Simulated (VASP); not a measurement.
# Nb2N (P-3m1) in VASP: further runs

Runs on Nb2N. Level: PBE. Tasks: RPA correlation energy, single point.

All numbers are computed with VASP 6.6.1; they aren't measurements. Logs are shortened: lines on timing, memory, paths and dates and some standing lists are left out, and cuts for length are marked.

## Step 1: The undisturbed crystal

Symmetry: P-3m1, No. 164, trigonal system. The conventional cell has a = 3.157 Å, b = 3.157 Å, c = 4.857 Å, α = 90.00°, β = 90.00°, γ = 120.00°. Nb (site symmetry 3m) is surrounded by 3 N at 2.18 Å. Around N (site symmetry -3m) lie 6 Nb at 2.18 Å.

The cell comes from a database or a generator and needn't be the stable form of this composition.

## Step 2: RPA correlation energy, PBE (volume scaled by 0.96)

POSCAR

```
Nb2N
1.0
    3.1147469906      0.0000000000      0.0000000000
   -1.5573734952      2.6974500202      0.0000000000
    0.0000000000      0.0000000000      4.7910539672
Nb N
2 1
Direct
    0.3333333333      0.6666666667      0.7475800000
    0.6666666667      0.3333333333      0.2524200000
    0.0000000000      0.0000000000      0.5000000000
```

INCAR.step1

```
SYSTEM = Nb2N
PREC     = Accurate       ! precision mode
ENCUT    = 400            ! plane-wave cutoff, eV
EDIFF    = 1E-8           ! SCF threshold, eV
ISMEAR   = 0              ! smearing method
SIGMA    = 0.05           ! smearing width, eV
LREAL    = .FALSE.        ! projectors in reciprocal space
LASPH    = .TRUE.         ! aspherical terms in the spheres
NELM     = 80             ! most SCF steps
ALGO     = Fast           ! electronic algorithm
LWAVE    = .TRUE.         ! write WAVECAR
LCHARG   = .FALSE.        ! write CHGCAR
GGA      = PE             ! functional
```

INCAR.step2

```
SYSTEM = Nb2N
PREC     = Accurate       ! precision mode
ENCUT    = 400            ! plane-wave cutoff, eV
EDIFF    = 1E-8           ! SCF threshold, eV
ISMEAR   = 0              ! smearing method
SIGMA    = 0.05           ! smearing width, eV
LREAL    = .FALSE.        ! projectors in reciprocal space
LASPH    = .TRUE.         ! aspherical terms in the spheres
NELM     = 1              ! most SCF steps
ALGO     = EIGENVAL       ! electronic algorithm
LWAVE    = .FALSE.        ! write WAVECAR
LCHARG   = .FALSE.        ! write CHGCAR
GGA      = PE             ! functional
LHFCALC  = .TRUE.         ! exact exchange
AEXX     = 1.0            ! exact-exchange fraction
ALDAC    = 0.0          
AGGAC    = 0.0          
ISTART   = 1            
PRECFOCK = Fast
```

INCAR.step3

```
SYSTEM = Nb2N
PREC     = Accurate       ! precision mode
ENCUT    = 400            ! plane-wave cutoff, eV
EDIFF    = 1E-8           ! SCF threshold, eV
ISMEAR   = 0              ! smearing method
SIGMA    = 0.05           ! smearing width, eV
LREAL    = .FALSE.        ! projectors in reciprocal space
LASPH    = .TRUE.         ! aspherical terms in the spheres
NELM     = 1              ! most SCF steps
ALGO     = Exact          ! electronic algorithm
LWAVE    = .TRUE.         ! write WAVECAR
LCHARG   = .FALSE.        ! write CHGCAR
GGA      = PE             ! functional
NBANDS   = 743            ! bands
LOPTICS  = .TRUE.         ! frequency-dependent dielectric function
ISTART   = 1
```

INCAR.step4

```
SYSTEM = Nb2N
PREC     = Accurate       ! precision mode
ENCUT    = 400            ! plane-wave cutoff, eV
EDIFF    = 1E-8           ! SCF threshold, eV
ISMEAR   = 0              ! smearing method
SIGMA    = 0.05           ! smearing width, eV
LREAL    = .FALSE.        ! projectors in reciprocal space
LASPH    = .TRUE.         ! aspherical terms in the spheres
NELM     = 80             ! most SCF steps
ALGO     = ACFDT          ! electronic algorithm
LWAVE    = .FALSE.        ! write WAVECAR
LCHARG   = .FALSE.        ! write CHGCAR
GGA      = PE             ! functional
NBANDS   = 743            ! bands
ENCUTGW  = 250            ! cutoff of the response function
NOMEGA   = 8              ! frequency points
ISTART   = 1            
PRECFOCK = Fast
```

KPOINTS

```
regular mesh
0
G
  5 5 3
  0 0 0
```

Potentials or basis: VASP PAW PBE potentials, release 64 (Nb_sv_GW, N_GW).

The run is started by

```bash
> cat potpaw_PBE.64/Nb_sv_GW/POTCAR potpaw_PBE.64/N_GW/POTCAR > POTCAR
> cp INCAR.step1 INCAR
> mpirun -np 1 vasp_std > vasp.out
> cp INCAR.step2 INCAR
> mpirun -np 1 vasp_std > vasp.out
> cp INCAR.step3 INCAR
> mpirun -np 1 vasp_std > vasp.out
> cp INCAR.step4 INCAR
> mpirun -np 1 vasp_std > vasp.out
```

OUTCAR:

```text
SYSTEM = Nb2N
   PREC = Accurate
   ENCUT = 400
   EDIFF = 1E-8
   ISMEAR = 0
   LREAL = .FALSE.
   LASPH = .TRUE.
   NELM = 80
   GGA = PE
   ENCUTGW = 250
   ISTART = 1
   PRECFOCK = Fast

 ion  position               nearest neighbor table
   1  0.333  0.667  0.748-   3 2.15   3 2.15   3 2.15
   2  0.667  0.333  0.252-   3 2.15   3 2.15   3 2.15
   3  0.000  0.000  0.500-   1 2.15   2 2.15   1 2.15   2 2.15   2 2.15   1 2.15

  LATTYP: Found a hexagonal cell.
 ALAT       =     3.1147469906
 C/A-ratio  =     1.5381839943

  Lattice vectors:

 A1 = (   3.1147469906,   0.0000000000,   0.0000000000)
 A2 = (  -1.5573734952,   2.6974500202,   0.0000000000)
 A3 = (   0.0000000000,   0.0000000000,   4.7910539672)

Analysis of symmetry for initial positions (statically):
=====================================================================
 Subroutine PRICEL returns:
 Original cell was already a primitive cell.

 Routine SETGRP: Setting up the symmetry group for a
 hexagonal supercell.

 Subroutine GETGRP returns: Found 12 space group operations
 (whereof 12 operations were pure point group operations)
 out of a pool of 24 trial point group operations.

The static configuration has the point symmetry D_3d.

Analysis of symmetry for dynamics (positions and initial velocities):
=====================================================================
 Subroutine PRICEL returns:
 Original cell was already a primitive cell.

 Routine SETGRP: Setting up the symmetry group for a
 hexagonal supercell.

 Subroutine GETGRP returns: Found 12 space group operations
 (whereof 12 operations were pure point group operations)
 out of a pool of 24 trial point group operations.

The dynamic configuration has the point symmetry D_3d.

 Subroutine INISYM returns: Found 12 space group operations
 (whereof 12 operations are pure point group operations),
 and found     1 'primitive' translations

----------------------------------------------------------------------------------------

                                     Primitive cell

  volume of cell :      40.2538

  direct lattice vectors                    reciprocal lattice vectors
     3.114746991  0.000000000  0.000000000     0.321053364  0.185360246  0.000000000
    -1.557373495  2.697450020  0.000000000     0.000000000  0.370720493  0.000000000
     0.000000000  0.000000000  4.791053967     0.000000000  0.000000000  0.208722341

  length of vectors
     3.114746991  3.114746991  4.791053967     0.370720492  0.370720493  0.208722341
[... 32 lines left out ...]

 Subroutine IBZKPT returns following result:
 ===========================================

 Found     12 irreducible k-points:

 Following reciprocal coordinates:
            Coordinates               Weight
  0.000000  0.000000  0.000000      1.000000
  0.200000  0.000000  0.000000      6.000000
  0.400000 -0.000000  0.000000      6.000000
  0.200000  0.200000  0.000000      6.000000
  0.400000  0.200000  0.000000      6.000000
  0.000000  0.000000  0.333333      2.000000
  0.200000  0.000000  0.333333      6.000000
  0.000000  0.200000  0.333333      6.000000
  0.400000 -0.000000  0.333333      6.000000
  0.000000  0.400000  0.333333      6.000000
  0.200000  0.200000  0.333333     12.000000
  0.400000  0.200000  0.333333     12.000000
   k-points           NKPTS =     12   k-points in BZ     NKDIM =     75   number of bands    NBANDS=    743
   number of dos      NEDOS =    301   number of ions     NIONS =      3
   total plane-waves  NPLWV =  12800
   dimension x,y,z NGX =    20 NGY =   20 NGZ =   32
   dimension x,y,z NGXF=    40 NGYF=   40 NGZF=   64
   ions per type =               2   1
   NGX,Y,Z   is equivalent  to a cutoff of  10.67, 10.67, 11.10 a.u.
   NGXF,Y,Z  is equivalent  to a cutoff of  21.35, 21.35, 22.21 a.u.
 SYSTEM =  Nb2N
   PREC   = accura    normal or accurate (medium, high low for compatibility)
   ISTART =      1    job   : 0-new  1-cont  2-samecut
   ICHARG =      0    charge: 1-file 2-atom 10-const
   ISPIN  =      1    spin polarized calculation?
   LNONCOLLINEAR =      F non collinear calculations
   LSORBIT =      F    spin-orbit coupling
   LASPH  =      T    aspherical Exc in radial PAW
   ENCUT  =  400.0 eV  29.40 Ry    5.42 a.u.   5.08  5.08  7.81*2*pi/ulx,y,z
   NELM   =     80;   NELMIN=  2; NELMDL=  0     # of ELM steps
   EDIFF  = 0.1E-07   stopping-criterion for ELM
   LREAL  =      F    real-space projection
   EDIFFG = 0.1E-06   stopping-criterion for IOM
   NSW    =      0    number of steps for IOM
   IBRION =     -1    ionic relax: 0-MD 1-quasi-New 2-CG
   NFREE  =      0    steps in history (QN), initial steepest desc. (CG)
   ISIF   =      0    stress and relaxation
   ISYM   =      3    0-nonsym 1-usesym 2-fastsym
   POTIM  = 0.5000    time-step for ionic-motion
   TEBEG  =    0.0;   TEEND  =   0.0 temperature during run
   PSTRESS=    0.0 pullay stress
   NELECT =      31.0000    total number of electrons
   NUPDOWN=      -1.0000    fix difference up-down
   EMIN   =  10.00;   EMAX   =-10.00  energy-range for DOS
   EFERMI =   0.00;   METHOD = LEGACY
   ISMEAR =     0;   SIGMA  =   0.05  broadening in eV -4-tet -1-fermi 0-gaus
   EFERMI_NEDOS =   21; number of points for ismear=-14 and -15
   IALGO  =     38    algorithm
   IMIX   =      4    mixing-type and parameters
     AMIX     =   0.40;   BMIX     =  1.00
     AMIX_MAG =   1.60;   BMIX_MAG =  1.00
  volume/ion in A,a.u.               =      13.42        90.55
  Fermi-wavevector in a.u.,A,eV,Ry     =   1.500582  2.835688 30.636857  2.251745
  Thomas-Fermi vector in A             =   2.612063
   LORBIT       =      0    0 simple, 1 ext, 2 COOP (PROOUT), +10 PAW based schemes
   GGA     = PE    functional components
   LHFCALC =     T    Hartree Fock is set to
   PRECFOCK=fast      Normal, Fast or Accurate (Low or Medium for compatibility)
   ENCUT4O =  -1.0   cutoff for four orbital integrals eV
   NKREDX  =     1    reduce k-point grid by
   NKREDY  =     1    reduce k-point grid by
   NKREDZ  =     1    reduce k-point grid by
   AEXX    =    1.0000 exact exchange contribution
   HFSCREEN=    0.0000 screening length (either q_TF or 0.3 A-1)
   HFSCREENC=   0.0000 screening length for correlation (either q_TF or 0.3 A-1)
   ENCUTFOCK=  -1.0 apply spherical cutoff to Coloumb kernel
   IVDW    =     0    specifies the selected vdW correction
   LEPSILON=     F    determine dielectric tensor
   LRPA    =     F    only Hartree local field effects (RPA)
   LRPAFORCE           =     F    calculate RPA forces
   ENCUTGW             = 250.0    cutoff for response function in eV
   ENCUTGWSOFT         = 200.0    soft cutoff for Coulomb kernel in GW response function in eV
   ENCUTLF             =  -1.0    cutoff for local field effects
   NELMGW              =     1    number of iterations in solving QP/BSE equation
   NELMHF              =     1    number of iterations in the inner HF iteration
   NKREDLFX            =     1    NKREDLFY  =   1   NKREDLFZ  =   1
 non-spin polarized calculation
 Gauss-broadening in eV      SIGMA  =   0.05
  energy-cutoff  :      400.00
  volume of cell :       40.25
 maximum number of plane-waves:       743
  NGX = 12; NGY = 12; NGZ = 18
   NGX = 11   NGY = 11   NGZ = 15
 maximum number of plane-waves:       367

      cutoff energy     smooth cutoff   RPA   correlation   Hartree contr. to MP2
---------------------------------------------------------------------------------
            250.000           200.000      -51.8802327309     -115.1239245826
            238.095           190.476      -51.5364493001     -114.7267790723
            226.757           181.406      -51.1715567434     -114.3030340503
            215.959           172.768      -50.7834694782     -113.8496194411
            205.676           164.541      -50.3758022495     -113.3701866852
            195.882           156.705      -49.9454955766     -112.8603588711
            186.554           149.243      -49.4940721225     -112.3213813731
            177.670           142.136      -49.0241274193     -111.7555441874
  linear regression
  converged value                          -56.1280066531     -120.1439750919
```

It took 75 min on 1 thread of Intel Xeon Platinum 8259CL at 2.50GHz (Skylake/Cascade Lake), shared host; peak memory 0.95 GiB.

The run converged, but a check on its numbers failed (symmetry, net force, bounds or a known fault of this set-up), so they aren't taken as properties of the crystal.

Caveat: the k mesh is coarse (spacing up to 0.47 Å⁻¹), so the values aren't converged; the cutoff lies under the usual one of these potentials, so the numbers hold a large basis-set error; the ground state has no gap, which makes the many-body step unreliable.

## Step 3: Single point, PBE, 13.98 Å³/atom (strain = 0.02)

INCAR

```
SYSTEM = Nb2N
ALGO = Fast ; EDIFF = 1E-6
ENCUT = 520 ; GGA = PE
ISIF = 2 ; ISMEAR = -1
LASPH = .True. ; LCHARG = .False.
LREAL = .False. ; LWAVE = .False.
NELM = 80 ; PREC = Accurate
SIGMA = 0.05
```

KPOINTS

```
k-points
0
Gamma
  10 10 6
  0 0 0
```

POSCAR

```
Nb2N
1.0
    3.1574200603      0.0315742006      0.0000000000
   -1.5513659703      2.7186188823      0.0000000000
    0.0000000000      0.0000000000      4.8566930000
Nb N
2 1
Direct
    0.3333333333      0.6666666667      0.7475800000
    0.6666666667      0.3333333333      0.2524200000
    0.0000000000      0.0000000000      0.5000000000
```

Potentials or basis: VASP PAW PBE potentials, release 64 (Nb_sv, N).

The run is started by

```bash
> cat potpaw_PBE.64/Nb_sv/POTCAR potpaw_PBE.64/N/POTCAR > POTCAR
> mpirun -np 1 vasp_std > vasp.out
```

It took 12 min on 1 thread of AMD EPYC 7R43 (Zen 3), shared host; peak memory 0.28 GiB.

The run converged. Its results:

| Item | Value |
| --- | --- |
| Free energy | -31.2643 eV |
| Pressure | -3.7 GPa |
| Largest force | 0.233 eV/Å |
| Band gap on the k mesh | none (metal or under the smearing width) |

## Step 4: Single point, PBE, 13.97 Å³/atom (strain = 0.04)

INCAR is that of step 3.

KPOINTS is that of step 3.

POSCAR

```
Nb2N
1.0
    3.1574200603      0.0631484012      0.0000000000
   -1.5240219104      2.7028317820      0.0000000000
    0.0000000000      0.0000000000      4.8566930000
Nb N
2 1
Direct
    0.3333333333      0.6666666667      0.7475800000
    0.6666666667      0.3333333333      0.2524200000
    0.0000000000      0.0000000000      0.5000000000
```

The run is started by

```bash
> cat potpaw_PBE.64/Nb_sv/POTCAR potpaw_PBE.64/N/POTCAR > POTCAR
> mpirun -np 1 vasp_std > vasp.out
```

It took 15 min on 1 thread of AMD EPYC 7R43 (Zen 3), shared host; peak memory 0.29 GiB.

It converged, with:

```
Free energy            : -31.2420 eV
Pressure               : -3.4 GPa
Largest force          : 0.204 eV/Å
Band gap on the k mesh : none (metal or under the smearing width)
```
